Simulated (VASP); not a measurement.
**Si in VASP: one cell, several levels of theory**

Aim: gap, levels, forces and stress of Si built on the diamond prototype, under -0.5 % equal strain in all directions at fixed geometry. Runs: PBE, r2SCAN. The results are then set beside those of the unnamed code for the same cell.

Code: VASP 6.6.1. PAW datasets, plane waves. The values are computed, spin-unpolarised, and not measurements.

**What is known from experiment.**

Silicon, diamond-cubic phase (Si-I, Fd-3m): measured properties

Q: What are the lattice dimensions?
A: X-ray diffraction at room temperature on 99.999% pure silicon compressed in helium gives a zero-pressure volume of 20.021 ± 0.001 Å³ per atom from a Vinet fit [2]. A Birch–Murnaghan fit to the same data gives about 0.01 Å³ less [2], so the choice of equation outweighs the quoted error. EXAFS on a reference crystal gives a Si–Si distance of 2.355 ± 0.003 Å [8]. A static calculation omits zero-point expansion, which enlarges the volume by roughly 0.5%; thermal expansion up to room temperature adds much less.

Q: How stiff is the crystal?
A: Phonon imaging of an undoped [100] platelet at ambient conditions gives C₁₁ = 165.7, C₁₂ = 63.9 and C₄₄ = 79.5 GPa, from a fit that leaves out the undetected fast transverse mode [6]. At 7.75 GPa the constants are 196.9, 104 and 80 GPa [6]. The ambient set implies a bulk modulus near 98 GPa, the usual value. The Vinet fit gives 101.5 ± 0.3 GPa with a pressure derivative of 3.43 ± 0.05 [2]; this derivative is unusually low (about 4.2 is usual), and since the two parameters are correlated, they are best used together. For the third-order combination C₁₁₁ + 2C₁₁₂, phonon imaging gives −1860 GPa, beside −1854 and −1729 GPa quoted from earlier experiments [6].

Q: What is the band gap?
A: The indirect optical gap is 1.1230 ± 0.0023 eV at 293 K, measured by transmittance on a non-irradiated, high-resistivity phosphorus-doped crystal [1]. It is the intercept of a straight line fitted to the square root of the absorption coefficient between 1.2 and 1.3 eV [1], so it still contains phonon and exciton energies. Electron–phonon coupling places the gap below that of a static lattice: zero-point motion lowers it by roughly 0.06 eV, and warming to room temperature by roughly another 0.05 eV.

Q: What other spectroscopic values are there?
A: Second-derivative ellipsometry at room temperature places the E₁ and E₂ critical points at 3.4 and 4.3 eV; the silicon wafer lay under a suboxide layer, and the source assigns both features to the wafer [4]. The refractive index, derived from reflectance, is 3.476 ± 0.014 at 1543 nm and 3.441 ± 0.025 at 2140 nm [3]. At 2504 and 3011 nm it is 3.31 and 3.30, each ± 0.16 [3]; this apparent drop lies within the error and should not be read as dispersion. The Raman line of a silicon substrate beneath ReS₂ lies at 520.7 cm⁻¹ at room temperature [5]. In photoemission from clean p-type Si(100), the Si 2p level lies 98.90 ± 0.05 eV below the valence-band edge, which was found by linear extrapolation [7].

Q: Up to what pressure does this phase persist?
A: On compression in helium at room temperature, diffraction peaks of the β-tin and Imma phases appear at 13.1 GPa, alongside those of the diamond phase [2]. This is an onset on loading, and the equilibrium transition pressure may be lower.

Sources

[1] "Influence of radiation damage on the absorption of near-infrared light in silicon" (2019, arXiv:1905.03874)
[2] "Quasi-hydrostatic equation of state of silicon up to 1 megabar at ambient temperature" (2019, doi:10.1038/s41598-019-51931-1)
[3] "Tunable Optical Coherence Tomography in the Infrared Range Using Visible Photons" (2017, arXiv:1710.02343)
[4] "Investigation of physical and electrical properties of a suboxide layer at Si/Si-hexafluoride interface" (2024, doi:10.1038/s41598-024-63377-1)
[5] "Raman vibrational spectra of bulk to monolayer ReS2 with lower symmetry" (2015, arXiv:1502.02835)
[6] "Equation of State, Stability, Anisotropy and Nonlinear Elasticity of Diamond-Cubic (ZB) Silicon by Phonon Imaging at High Pressure" (2010, arXiv:1007.2730)
[7] "Effects of Annealing Ambient on the Characteristics of LaAlO3 Films Grown by Atomic Layer Deposition" (2017, doi:10.1186/s11671-017-1889-z)
[8] "High resolution scanning tunnelling microscopy and extended x-ray-absorption fine structure study of the (533) silicide structure on Cu(001)" (2013, arXiv:1308.2076)

The runs below aren't set against these values.

### 1 The structure to begin with

The cell comes from an earlier relaxation with r2SCAN in another program.

It is cubic, Fd-3m (No. 227); conventional cell a = 5.417 Å, 19.87 Å³ an atom. Around Si lie 4 Si at 2.35 Å.

Structure file:

```xyz
2
Lattice="0.0000 2.7085 2.7085 2.7085 0.0000 2.7085 2.7085 2.7085 0.0000" Properties=species:S:1:pos:R:3 pbc="T T T"
Si    0.0000    0.0000    0.0000
Si    1.3543    1.3543    1.3543
```

### 2 PBE

The input, INCAR:

```
ENCUT = 520.000000
SIGMA = 0.020000
EDIFF = 1.00e-07
GGA = PE
PREC = Accurate
IBRION = -1
ISIF = 2
ISMEAR = -1
NBANDS = 11
NELM = 120
NSW = 0
LASPH = .TRUE.
LCHARG = .FALSE.
LWAVE = .FALSE.
LREAL = .FALSE.
```

The input, KPOINTS:

```
KPOINTS created by Atomic Simulation Environment
0
Gamma
8 8 8
0 0 0
```

The input, KPOINTS_OPT:

```
special points
7
Reciprocal
0.0000000000 0.0000000000 0.0000000000 1
0.5000000000 0.0000000000 0.5000000000 1
0.6250000000 0.2500000000 0.6250000000 1
0.3750000000 0.3750000000 0.7500000000 1
0.5000000000 0.5000000000 0.5000000000 1
0.5000000000 0.2500000000 0.7500000000 1
0.0000000000 0.4218750000 0.4218750000 1
```

The input, POSCAR:

```
Si
 1.0000000000000000
     0.0000000000000000    2.7085083012000002    2.7085083012000002
     2.7085083012000002    0.0000000000000000    2.7085083012000002
     2.7085083012000002    2.7085083012000002    0.0000000000000000
 Si
   2
Cartesian
  0.0000000000000000  0.0000000000000000  0.0000000000000000
  1.3542541506000001  1.3542541506000001  1.3542541506000001
```

Potentials: the recommended PBE PAW datasets, 8 valence electrons in the neutral cell.

Run with:

```
> mpirun -np 1 vasp_std
```

Printed to the terminal (iteration lines stand in OSZICAR):

```text
POSCAR found type information on POSCAR Si
 POSCAR found :  1 types and       2 ions
 LDA part: xc-table for (Slater+PW92), standard interpolation
 POSCAR, INCAR and KPOINTS ok, starting setup
 FFT: planning ... GRIDC
 FFT: planning ... GRID_SOFT
 FFT: planning ... GRID
 WAVECAR not read
 entering main loop
 Start KPOINTS_OPT (optional k-point list driver)
k-point batch [1-7\7]
```

OSZICAR:

```text
N       E                     dE             d eps       ncg     rms          rms(c)
DAV:   1     0.579475328308E+01    0.57948E+01   -0.30385E+03   638   0.548E+02
DAV:   2    -0.105211870843E+02   -0.16316E+02   -0.15691E+02   841   0.822E+01
DAV:   3    -0.110181825299E+02   -0.49700E+00   -0.49582E+00   799   0.121E+01
DAV:   4    -0.110219312095E+02   -0.37487E-02   -0.37482E-02   769   0.133E+00
DAV:   5    -0.110219652234E+02   -0.34014E-04   -0.34014E-04   807   0.116E-01    0.493E+00
DAV:   6    -0.108934371449E+02    0.12853E+00   -0.74152E-02   713   0.112E+00    0.301E+00
DAV:   7    -0.108351165632E+02    0.58321E-01   -0.14151E-01   721   0.166E+00    0.191E-01
DAV:   8    -0.108363708624E+02   -0.12543E-02   -0.60306E-03   740   0.421E-01    0.816E-02
DAV:   9    -0.108365724088E+02   -0.20155E-03   -0.19109E-04   781   0.852E-02    0.602E-02
DAV:  10    -0.108365977399E+02   -0.25331E-04   -0.22043E-05   781   0.270E-02    0.596E-03
DAV:  11    -0.108365982288E+02   -0.48893E-06   -0.19949E-06   756   0.735E-03    0.328E-03
DAV:  12    -0.108365983521E+02   -0.12332E-06   -0.44189E-07   726   0.417E-03    0.216E-03
DAV:  13    -0.108365983999E+02   -0.47790E-07   -0.44908E-09   463   0.458E-04
   1 F= -.10836598E+02 E0= -.10836598E+02  d E =-.301506E-08
       N       E                     dE             ncg
DAV:   1     0.566435308411E+03   -0.14784E+04      154
DAV:   2     0.463068874058E+03   -0.10337E+03      205
DAV:   3     0.460326617150E+03   -0.27423E+01      200
DAV:   4     0.460309522264E+03   -0.17095E-01      200
DAV:   5     0.460309344480E+03   -0.17778E-03      200
DAV:   6     0.460309342528E+03   -0.19523E-05      200
DAV:   7     0.460309342497E+03   -0.30942E-07      211
```

The lines after F= are the extra pass for the points of KPOINTS_OPT, at fixed density; their E is not a total energy.

From OUTCAR:

```text
k-points           NKPTS =     29   k-points in BZ     NKDIM =     29   number of bands    NBANDS=     11

   NELECT =       8.0000    total number of electrons

   dimension x,y,z NGX =    28 NGY =   28 NGZ =   28
   dimension x,y,z NGXF=    56 NGYF=   56 NGZF=   56

  energy-cutoff  :      520.00
  volume of cell :       39.74
      direct lattice vectors                 reciprocal lattice vectors
     0.000000000  2.708508301  2.708508301    -0.184603459  0.184603459  0.184603459
     2.708508301  0.000000000  2.708508301     0.184603459 -0.184603459  0.184603459
     2.708508301  2.708508301  0.000000000     0.184603459  0.184603459 -0.184603459

 k-points in reciprocal lattice and weights: KPOINTS created by Atomic Simulation Env
   0.00000000  0.00000000  0.00000000       0.002
   0.12500000  0.00000000  0.00000000       0.016
   0.25000000  0.00000000  0.00000000       0.016
   0.37500000  0.00000000  0.00000000       0.016
   0.50000000  0.00000000  0.00000000       0.008
   0.12500000  0.12500000  0.00000000       0.012
   0.25000000  0.12500000  0.00000000       0.047
   0.37500000  0.12500000  0.00000000       0.047
[... 21 more k-points ...]

 E-fermi :   6.1991

 k-point     1 :       0.0000    0.0000    0.0000
  band No.  band energies     occupation
      1      -6.1057      2.00000
      2       5.9042      2.00000
      3       5.9042      2.00000
      4       5.9042      2.00000
      5       8.4724      0.00000
      6       8.4724      0.00000
      7       8.4724      0.00000
      8       9.3658      0.00000
      9      13.6273      0.00000
     10      13.6273      0.00000
     11      13.8945      0.00000

 k-point     2 :       0.1250    0.0000    0.0000
  band No.  band energies     occupation
      1      -5.9002      2.00000
      2       4.3048      2.00000
      3       5.6136      2.00000
      4       5.6136      2.00000
      5       8.4304      0.00000
      6       8.8996      0.00000
      7       8.8996      0.00000
      8      10.6904      0.00000
      9      13.1427      0.00000
     10      13.1427      0.00000
     11      14.6850      0.00000

 k-point     3 :       0.2500    0.0000    0.0000
  band No.  band energies     occupation
      1      -5.3005      2.00000
      2       1.9660      2.00000
      3       5.1408      2.00000
      4       5.1408      2.00000
      5       7.9620      0.00000
      6       9.4170      0.00000
      7       9.4170      0.00000
      8      12.8911      0.00000
      9      13.1019      0.00000
     10      13.1019      0.00000
     11      14.9258      0.00000

 k-point     4 :       0.3750    0.0000    0.0000
  band No.  band energies     occupation
      1      -4.3998      2.00000
      2      -0.0663      2.00000
      3       4.8128      2.00000
      4       4.8128      2.00000
      5       7.5992      0.00000
      6       9.3547      0.00000
      7       9.3547      0.00000
      8      13.8049      0.00000
      9      14.5013      0.00000
     10      14.5013      0.00000
     11      15.6643      0.00000

 k-point     5 :       0.5000    0.0000    0.0000
  band No.  band energies     occupation
      1      -3.7551      2.00000
      2      -1.0975      2.00000
      3       4.7007      2.00000
      4       4.7007      2.00000
      5       7.4713      0.00000
      6       9.2406      0.00000
      7       9.2406      0.00000
      8      13.6432      0.00000
      9      16.4721      0.00000
     10      16.4721      0.00000
     11      17.3232      0.00000

 k-point     6 :       0.1250    0.1250    0.0000
  band No.  band energies     occupation
      1      -5.8309      2.00000
      2       4.5795      2.00000
      3       5.0916      2.00000
      4       5.0916      2.00000
      5       7.9168      0.00000
      6       9.6209      0.00000
      7       9.6209      0.00000
      8      10.3736      0.00000
      9      12.4220      0.00000
     10      13.9315      0.00000
     11      14.9879      0.00000

 k-point     7 :       0.2500    0.1250    0.0000
  band No.  band energies     occupation
      1      -5.3591      2.00000
      2       2.6768      2.00000
      3       4.5771      2.00000
      4       4.6580      2.00000
      5       8.0549      0.00000
      6       9.6464      0.00000
      7      10.3879      0.00000
      8      10.6580      0.00000
      9      13.4690      0.00000
     10      14.1002      0.00000
     11      15.9691      0.00000

 k-point     8 :       0.3750    0.1250    0.0000
  band No.  band energies     occupation
      1      -4.5382      2.00000
      2       0.6029      2.00000
      3       4.0640      2.00000
      4       4.3084      2.00000
      5       8.1594      0.00000
      6       9.5665      0.00000
      7      10.3769      0.00000
      8      11.3820      0.00000
      9      15.2427      0.00000
     10      15.2844      0.00000
     11      15.9264      0.00000

 k-point     9 :       0.5000    0.1250    0.0000
  band No.  band energies     occupation
      1      -3.6685      2.00000
      2      -0.8722      2.00000
      3       3.6155      2.00000
      4       4.3339      2.00000
      5       8.1106      0.00000
      6       9.4304      0.00000
      7      10.0071      0.00000
      8      13.2992      0.00000
      9      14.9207      0.00000
     10      16.4096      0.00000
     11      17.5242      0.00000

 k-point    10 :      -0.3750    0.1250    0.0000
  band No.  band energies     occupation
      1      -3.9157      2.00000
      2      -0.4982      2.00000
      3       3.4314      2.00000
      4       4.6328      2.00000
      5       8.2842      0.00000
      6       9.5342      0.00000
      7       9.7745      0.00000
      8      13.8554      0.00000
      9      14.0133      0.00000
     10      15.1459      0.00000
     11      17.1353      0.00000

 k-point    11 :      -0.2500    0.1250    0.0000
  band No.  band energies     occupation
      1      -4.8468      2.00000
      2       1.2667      2.00000
      3       3.5808      2.00000
      4       5.1276      2.00000
      5       8.6494      0.00000
      6       9.5887      0.00000
      7       9.7684      0.00000
      8      12.2375      0.00000
      9      12.3751      0.00000
     10      15.7866      0.00000
     11      16.0296      0.00000

 k-point    12 :      -0.1250    0.1250    0.0000
  band No.  band energies     occupation
      1      -5.5617      2.00000
      2       3.2201      2.00000
      3       4.2639      2.00000
      4       5.6113      2.00000
      5       8.9774      0.00000
      6       9.0361      0.00000
      7       9.2746      0.00000
      8      11.5020      0.00000
      9      12.2404      0.00000
     10      13.9637      0.00000
     11      15.7079      0.00000

 k-point    13 :       0.2500    0.2500    0.0000
  band No.  band energies     occupation
      1      -5.0165      2.00000
      2       2.3916      2.00000
      3       4.0023      2.00000
      4       4.0023      2.00000
      5       7.0283      0.00000
      6       9.0360      0.00000
      7      11.6865      0.00000
      8      11.6865      0.00000
      9      14.0481      0.00000
     10      14.8424      0.00000
     11      17.3939      0.00000

 k-point    14 :       0.3750    0.2500    0.0000
  band No.  band energies     occupation
      1      -4.3016      2.00000
      2       0.9586      2.00000
      3       3.2169      2.00000
      4       3.6827      2.00000
      5       7.2488      0.00000
      6       8.7955      0.00000
      7      11.9364      0.00000
      8      12.1955      0.00000
      9      15.9029      0.00000
     10      16.1731      0.00000
     11      17.6141      0.00000

 k-point    15 :       0.5000    0.2500    0.0000
  band No.  band energies     occupation
      1      -3.3679      2.00000
      2      -0.4955      2.00000
      3       2.3482      2.00000
      4       3.6863      2.00000
      5       7.4169      0.00000
      6      10.3571      0.00000
      7      11.6891      0.00000
      8      11.8383      0.00000
      9      16.1650      0.00000
     10      16.4694      0.00000
     11      18.1035      0.00000

 k-point    16 :      -0.3750    0.2500    0.0000
  band No.  band energies     occupation
      1      -3.1610      2.00000
      2      -0.7570      2.00000
      3       1.8857      2.00000
      4       4.0072      2.00000
      5       7.7452      0.00000
      6      11.3914      0.00000
      7      11.3983      0.00000
      8      12.8942      0.00000
      9      13.8973      0.00000
     10      13.9724      0.00000
     11      18.5194      0.00000

[... the tables of k-points 17 to 29 left out ...]

  Total        0.6688535      0.6688535      0.6688535      0.0000000      0.0000000      0.0000000
  in kB       26.9662809     26.9662809     26.9662809      0.0000000      0.0000000      0.0000000
  external PRESSURE =      26.9662809 kB  Pullay stress =       0.0000000 kB

 POSITION                                       TOTAL-FORCE (eV/Angst)
 -----------------------------------------------------------------------------------
      0.00000      0.00000      0.00000         0.000000      0.000000      0.000000
      1.35425      1.35425      1.35425        -0.000000     -0.000000     -0.000000
 -----------------------------------------------------------------------------------
    total drift:                                0.000000      0.000000     -0.000000

  FREE ENERGIE OF THE ION-ELECTRON SYSTEM (eV)
  ---------------------------------------------------
  free  energy   TOTEN  =       -10.8365983999 eV

  energy  without entropy=      -10.8365983969  energy(sigma->0) =      -10.83659840
```

Hardware: 1 MPI rank of Intel Xeon Platinum 8488C, shared host.

The levels at the points of KPOINTS_OPT are read from vasprun.xml.

Levels at the named points, in eV from the top of band v (v: the last filled band by count, c: the next):

| point | v−1 | v | c | c+1 |
| --- | --- | --- | --- | --- |
| Γ | 0.00 | 0.00 | 2.57 | 2.57 |
| X | -2.87 | -2.87 | 0.70 | 0.70 |
| U | -4.33 | -2.44 | 1.19 | 4.13 |
| K | -4.33 | -2.44 | 1.19 | 4.13 |
| L | -1.20 | -1.20 | 1.57 | 3.34 |
| W | -3.88 | -3.88 | 4.27 | 4.27 |

Gap with PBE: 0.56 eV, valence top at Γ, conduction bottom at (0.00, 0.42, 0.42). Least direct gap: 2.57 eV. The pressure is 2.70 GPa; the forces vanish within 0.01 eV/Å.

(Continued in part 2 of 2.)

Wall times with 2 atoms in the input: PBE single point, 14 s; r2SCAN single point, 37 s. They ran on one MPI rank of Intel Xeon Platinum 8488C. Each time covers all that its run computed. The machines were shared with other jobs, which can slow a run.
